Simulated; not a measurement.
# Pa (I4/mmm): further runs

Runs on Pa. Level: PBE. Tasks: single point, electron localisation function.

Program: an electronic-structure code. These are calculated values, not measurements. Logs are shortened: lines on timing, memory, paths and dates and some standing lists are left out, and cuts for length are marked.

**1. Starting point**

Symmetry: I4/mmm, No. 139, tetragonal system. The conventional cell has a = 3.925 Å, b = 3.925 Å, c = 3.238 Å, α = 90.00°, β = 90.00°, γ = 90.00°. Pa (site symmetry 4/mmm) is surrounded by 10 Pa at 3.21 to 3.24 Å.

**2. Single point, PBE**

input.yaml reads:

```yaml
crystal:
  lattice:
    - [-1.9625, 1.9625, 1.619]
    - [1.9625, -1.9625, 1.619]
    - [1.9625, 1.9625, -1.619]
  atoms:
    - { symbol: Pa, position: [0.0, 0.0, 0.0] }
kpoints:
  mp_grid: { grid: [7, 7, 7] }
scf:
  occupations: { method: fermi_dirac, width: 0.03 }
hamiltonian:
  xc: pbe
  pseudopotentials: { kind: all_electron, lapw: { basis_error: 0.002 } }
output:
  forces: true
  stress: true
  eigenvalues: true
```

Potentials or basis: all-electron LAPW, scalar-relativistic.

Command:

```console
> dft run input.yaml --threads 2 --pin off --max-ram 5120MiB --backend cpu --events-out ev --progress --plain --runs-dir out
```

Standard output:

```text
Warning: RAYON_NUM_THREADS=2 ignored (pool sized by the plan → 2); use --threads N
LAPW: plane waves up to 7.083 Å⁻¹, error target 2.0e-3 eV per atom; small_component_spin mean_spin; Pa in spheres of 1.607 Å, 31 of its electrons in bands, Dirac shells [] (how accurate: hamiltonian.pseudopotentials.lapw.basis_error, Limitations)
band count auto-derived: 25 (N_el = 31.0; filled up to band 16; 20 by the electrons, moments and atoms)
Engine: dft, x86_64-unknown-linux-gnu
Pseudopotentials: kind: all_electron
Pseudopotential: Pa, LAPW, valence charge 31, lapw/all_electron/scalar/gaussian/Pa, Koelling and Harmon's equation, gaussian nucleus
Functional definition: PBE
  parameter kappa = 0.804
  parameter beta = 0.06672455060314922
  exchange = pbe_x(kappa = kappa, mu = beta*pi^2/3)
  correlation = pbe_c(beta = beta)
Crystal: 1 atoms, lattice volume = 24.942 Å³
Basis set: ecut = 191.16250098684193 eV, 159 PW (Γ), exchange–correlation at level 2
Bands: 25, of which v1, the nominal top of the filled ones, is band 16 counted from 1 (15 counted from 0)
Symmetry: 16 space group operations
Space group: I4/mmm (ITA 139), of the structure as read, at distance tolerance 2.9e-5 Å
k-points: 40 of 343
Non-local potential: Pa, projectors of the file, none
Initial density: superposition of atomic densities (chi_scale 0.1, normalization cell)
Initial wavefunctions: plane waves of lowest kinetic energy (no species holds an atomic orbital)
Functional: x = pbe(κ = 0.804, μ = 0.2195149727645171), c = pbe(β = 0.06672455060314922)
iter 1 solved again at ethr=1.02e-3 eV; its pass at ethr=1.00e-1 eV (dr2=3.16e-1 eV) is discarded
SCF iter   1: F=—  HF=-739900.767779 eV  |F-HF|=—  |Δ(HF+E_count)|=         —  Δρ=3.93e-2  dr2=3.17e-1  ethr=1.02e-3  ⟨swp⟩=2.3  Hψ=6119  notcnv=0
preconditioner: auto → Kerker (q_TF=auto, 2.829 Å⁻¹)  [metal: Δε(μ)=0.022 eV  Ē_g=14.421 eV  σ=0.030 eV  W_gap=0.18  n_scr=12 (ndim 8)  ℏωp=24.7 eV  f_vac=0.000  D(μ)=1.58/eV (n_scr^D=16)]
iter 2 solved again at ethr=7.07e-5 eV; its pass at ethr=1.02e-3 eV (dr2=2.19e-2 eV) is discarded
SCF iter   2: F=—  HF=-739898.759025 eV  |F-HF|=—  |Δ(HF+E_count)|=    2.01e0  Δρ=8.82e-3  dr2=2.19e-2  ethr=7.07e-5  ⟨swp⟩=2.0  Hψ=5382  notcnv=0
SCF iter   3: F=—  HF=-739898.584667 eV  |F-HF|=—  |Δ(HF+E_count)|=   1.74e-1  Δρ=9.58e-3  dr2=2.34e-2  ethr=7.07e-5  ⟨swp⟩=2.9  Hψ=3268  notcnv=0
SCF iter   4: F=—  HF=-739898.571892 eV  |F-HF|=—  |Δ(HF+E_count)|=         —  Δρ=3.44e-3  dr2=3.40e-3  ethr=7.07e-5  ⟨swp⟩=2.0  Hψ=3076  notcnv=0
the basis was enlarged: its passes take 259.0 KiB over the memory plan, 2 of 2 planned eigensolver slots
SCF iter   5: F=—  HF=-739898.569843 eV  |F-HF|=—  |Δ(HF+E_count)|=   2.05e-3  Δρ=2.41e-3  dr2=1.76e-3  ethr=1.10e-5  ⟨swp⟩=2.0  Hψ=2876  notcnv=0
SCF iter   6: F=—  HF=-739898.569349 eV  |F-HF|=—  |Δ(HF+E_count)|=   4.95e-4  Δρ=1.29e-3  dr2=5.07e-4  ethr=5.69e-6  ⟨swp⟩=2.0  Hψ=2838  notcnv=0
SCF iter   7: F=—  HF=-739898.568950 eV  |F-HF|=—  |Δ(HF+E_count)|=   3.99e-4  Δρ=4.19e-4  dr2=5.66e-5  ethr=1.64e-6  ⟨swp⟩=2.0  Hψ=2836  notcnv=0
SCF iter   8: F=—  HF=-739898.568868 eV  |F-HF|=—  |Δ(HF+E_count)|=   8.24e-5  Δρ=8.32e-5  dr2=2.16e-6  ethr=1.83e-7  ⟨swp⟩=2.0  Hψ=2838  notcnv=0
SCF iter   9: F=—  HF=-739898.568868 eV  |F-HF|=—  |Δ(HF+E_count)|=   5.82e-7  Δρ=2.65e-5  dr2=1.13e-7  ethr=6.98e-9  ⟨swp⟩=2.0  Hψ=2838  notcnv=0
SCF iter  10: F=—  HF=-739898.568867 eV  |F-HF|=—  |Δ(HF+E_count)|=   8.31e-7  Δρ=1.15e-5  dr2=2.18e-8  ethr=3.65e-10  ⟨swp⟩=2.0  Hψ=2838  notcnv=0
SCF iter  11: F=-739898.568867 eV  HF=-739898.568867 eV  |F-HF|=3.14e-8  |Δ(HF+E_count)|=   1.69e-7  Δρ=2.48e-6  dr2=1.01e-9  ethr=7.02e-11  ⟨swp⟩=2.0  Hψ=2840  notcnv=0
SCF 1 converged in 11 iterations: F = -739898.568867 eV  dr2 = 1.01e-9
SCF converged after 11 iterations
Free energy (F): -739898.568867 eV
Harris-Foulkes:  -739898.568867 eV  (|F-HF|=3.14e-8)
Internal energy: -739898.559060 eV  (E = F + TS)
E sigma→0 (E₀):  -739898.563964 eV
Entropy (-TS):   -0.009807 eV (-9.807 meV/atom)
Fermi energy:    26.995981 eV
--- Per-component energies (eV) ---
  E_band       = -2010.797339
  E_kinetic    = 887796.542286
  E_xc         = -12690.000686
  E_electrostatic = -1615005.100660  (all electrons and nuclei)
  E_smearing   = -0.009807  (= −TS)
  E_closure    = 0.000000  (closes the sum)
  E_atoms      = -739890.188159  (free atoms, spherical and without spin; not in F)
  Σ components = -739898.568867   (vs F -739898.568867, Δ=0.00e0)
  Basis errors (estimates in eV, not in F): energy 3.5e-4 per atom: plane waves 2.6e-4 (1.4e-4 summed), levels above the bands 9.7e-98, relativity 2.2e-8, radial functions 8.5e-5, core shells 4.0e-8; eigenvalues (radial functions only) 2.7e-6; not estimated: angular momenta, meshes, grids; target (lapw.basis_error) 2.0e-3; muffin-tin radii Pa 1.607 Å
--- Forces (eV/Å), atoms counted from 1 ---
  atom   1  Pa    -0.00000000     0.00000000     0.00000000
  max |Σ_I F_I| component: 1.77e-30 eV/Å
--- Stress (GPa, compression-positive) ---
       -1.034323       0.000000       0.000000
        0.000000      -1.034323       0.000000
        0.000000       0.000000      -4.194485
  P = ⅓ Tr σ = -2.0877 GPa (-20.877 kbar)
--- Band table (eV; the first three rows and the last of 40) ---
  k-point 0: bands = ["-264.2931", "-166.9848", "-166.9848", "-166.9710", "-63.1467", "-63.1236", "-63.1236", "-63.1229", "-63.1179", "-14.9932", "10.3462", "10.3462", "10.7600", "22.2692", "26.5325", "26.5325", "26.7669", "27.4917", "28.7840", "28.7840", "29.6447", "29.6832", "29.7834", "30.0586", "30.0586"]
  k-point 1: bands = ["-264.2931", "-166.9848", "-166.9848", "-166.9710", "-63.1469", "-63.1236", "-63.1230", "-63.1229", "-63.1174", "-14.9184", "9.4544", "10.3909", "10.5947", "23.2469", "26.2172", "26.5023", "27.3991", "27.5560", "28.7682", "28.7695", "28.8597", "29.7171", "29.7654", "29.8345", "31.9358"]
  k-point 2: bands = ["-264.2931", "-166.9848", "-166.9848", "-166.9710", "-63.1472", "-63.1237", "-63.1232", "-63.1213", "-63.1162", "-14.7451", "7.8416", "10.2422", "10.4920", "23.9773", "26.4454", "26.8373", "27.7427", "27.9722", "28.2524", "28.8596", "29.3227", "29.7124", "29.8254", "30.2310", "33.3743"]
  k-point 39: bands = ["-264.2931", "-166.9848", "-166.9848", "-166.9710", "-63.1485", "-63.1240", "-63.1203", "-63.1203", "-63.1126", "-14.2607", "7.5693", "7.6508", "9.1413", "23.2637", "23.7048", "27.4418", "27.9644", "28.0225", "28.2707", "29.0780", "29.2110", "29.2501", "35.7925", "35.9855", "36.5576"]
```

It took 2.2 s on 2 threads of Intel Xeon 6975P-C (Granite Rapids), shared host; peak memory 0.3 GiB.

What came out:

* Free energy: -739898.5689 eV
* Pressure: -2.1 GPa
* Band gap on the k mesh: none (metal or under the smearing width)

Caveat: an open f shell can end in a state above the lowest; the k mesh is thin for a metal, which can move the energy by tens of meV per atom; spin-orbit coupling is left out, which moves the levels of the heavy elements.

**3. Electron localisation function, PBE (volume scaled by 1.25)**

input.yaml reads:

```yaml
crystal:
  lattice: { a: 4.22807808, b: 4.22807808, c: 3.48802976, alpha: 90.0, beta: 90.0, gamma: 90.0 }
  space_group: 139
  setting: { hermann_mauguin: "I4/mmm" }
  reduce_to_primitive: true
  atoms:
    - { symbol: Pa, position: [0.0, 0.0, 0.0] }
kpoints:
  mp_grid: { grid: [11, 11, 11] }
scf:
  occupations: { method: gaussian, width: 0.1 }
hamiltonian:
  xc: pbe
  pseudopotentials: { kind: all_electron, datasets: crystal }
output:
  forces: true
  stress: true
  eigenvalues: true
  elf: true
  volumetric_format: npy
```

Potentials or basis: all-electron PAW datasets made for the crystal.

Command:

```console
> dft run input.yaml --threads 2 --pin off --max-ram 5120MiB --backend cpu --events-out ev --progress --plain --runs-dir out
```

It took 4.1 s on 2 threads of Intel Xeon 6975P-C (Granite Rapids), shared host; peak memory 0.48 GiB.

The run converged. Its results:

| Property | Result |
| --- | --- |
| Free energy | -739898.2095 eV |
| Pressure | -14.2 GPa |
| Band gap on the k mesh | none (metal or under the smearing width) |

Stress tensor (GPa, compression positive):
```
-13.47   0.00   0.00
  0.00 -13.47   0.00
  0.00   0.00 -15.55
```

Levels at points of the mesh, in eV from the Fermi level:
| k point | band 3 | band 4 | band 5 | band 6 | band 7 | band 8 | band 9 | band 10 |
| --- | --- | --- | --- | --- | --- | --- | --- | --- |
| (0.00, 0.00, 0.00) | -17.51 | -17.22 | -4.72 | -0.15 | -0.15 | 0.06 | 0.47 | 1.25 |

Caveat: an open f shell can end in a state above the lowest; spin-orbit coupling is left out, which moves the levels of the heavy elements.

**4. The reference run**

An earlier run on the cell as given: functional PBE; potentials or basis all-electron LAPW, scalar-relativistic; cutoff 207 eV (chosen from the basis error); basis error allowed 0.001 eV/atom; k mesh 11 × 11 × 11; occupations fermi-dirac, width 0.05 eV; no spin polarisation.

* Pressure: -0.8 GPa
* Band gap on the k mesh: none (metal or under the smearing width)

**5. Summary**

```tsv
task	potentials or basis	cell	k mesh	cutoff (eV)	smearing	basis error allowed	gap on the mesh (eV)	pressure (GPa)
single point	all-electron LAPW, scalar-relativistic	as given	7 × 7 × 7	191	fermi-dirac 0.03 eV	0.002 eV/atom	none	-2.1
electron localisation function	all-electron PAW datasets made for the crystal	volume scaled by 1.25	11 × 11 × 11	280	gaussian 0.1 eV	-	none	-14.2
single point	all-electron LAPW, scalar-relativistic	as given	11 × 11 × 11	207	fermi-dirac 0.05 eV	0.001 eV/atom	none	-0.8
```

Alike in all rows: level PBE; no spin polarisation.

Caveats: an open f shell can end in a state above the lowest; spin-orbit coupling is left out, which moves the levels of the heavy elements; the k mesh is thin for a metal, which can move the energy by tens of meV per atom (some runs).

Compare energies only between runs with the same functional and basis.
